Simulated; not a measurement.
# V2O5, one structure, two calculations

Cell: a computed structure from the Materials Project (it need not be an observed phase), atoms as given.

```cif
data_V2O5
_symmetry_space_group_name_H-M 'Pnma'
_symmetry_Int_Tables_number 62
_cell_length_a 7.7956
_cell_length_b 6.4912
_cell_length_c 7.5237
_cell_angle_alpha 90.000
_cell_angle_beta 90.000
_cell_angle_gamma 90.000
loop_
_atom_site_label
_atom_site_type_symbol
_atom_site_symmetry_multiplicity
_atom_site_Wyckoff_symbol
_atom_site_fract_x
_atom_site_fract_y
_atom_site_fract_z
V1 V 4 c 0.1691 0.2500 0.7404
V5 V 4 c 0.1191 0.7500 0.6227
O9 O 4 c 0.0555 0.2500 0.5120
O10 O 4 c 0.1359 0.7500 0.1729
O11 O 8 d 0.1205 0.5316 0.7519
O13 O 4 c 0.2051 0.2500 0.9845
```

One atom of each set is listed.

First run. Level of theory: DFT, PBE, plane waves and PAW, scalar-relativistic, 420 eV cutoff, Γ-centred 3×4×3 k-points, Fermi–Dirac smearing 0.02 eV.

```
site  V_zz (10²¹ V/m²)     η
  V1             -1.57  0.86
  V5              2.16  0.70
  O9              3.98  0.13
 O10              1.08  0.81
 O11              3.83  0.49
 O13              3.12  0.27
```

Second run. The same atoms and settings, except that the functional is r2SCAN and the cutoff is 500 eV.

**Question.** Given the first result, estimate the second.

**Answer.** 

```
site   V_zz     η  change of V_zz
  V1  -1.71  0.69           -0.14
  V5   2.16  0.74            0.00
  O9   4.25  0.15           +0.27
 O10   0.83  0.30           -0.25
 O11   4.17  0.44           +0.34
 O13   3.43  0.18           +0.31
```

The largest change of V_zz is on O11, from 3.83 to 4.17. In per cent, |V_zz| changes by 0 to +9 on V, -23 to +10 on O (all sites that start above 0.5). Where |V_zz| stays above 0.1, η moves most on O10, from 0.81 to 0.30.

For the first run: The largest force is 0.5 eV/Å, so the atoms aren't at the calculated equilibrium and relaxing them would move these values.
For the second run: The largest force is 1.0 eV/Å, so the atoms aren't at the calculated equilibrium and relaxing them would move these values.

Of two timed runs behind this (inputs of 28 atoms), the shorter needed 53 s of wall time and the longer 2.2 min, on one thread of Intel Xeon Platinum 8488C (Sapphire Rapids). Launch command: `dft run input.yaml --threads 1 --pin off --max-ram 2560MiB --backend cpu --events-out ev --progress --plain --runs-dir out`. The hosts were shared with other jobs. The program was a development build.
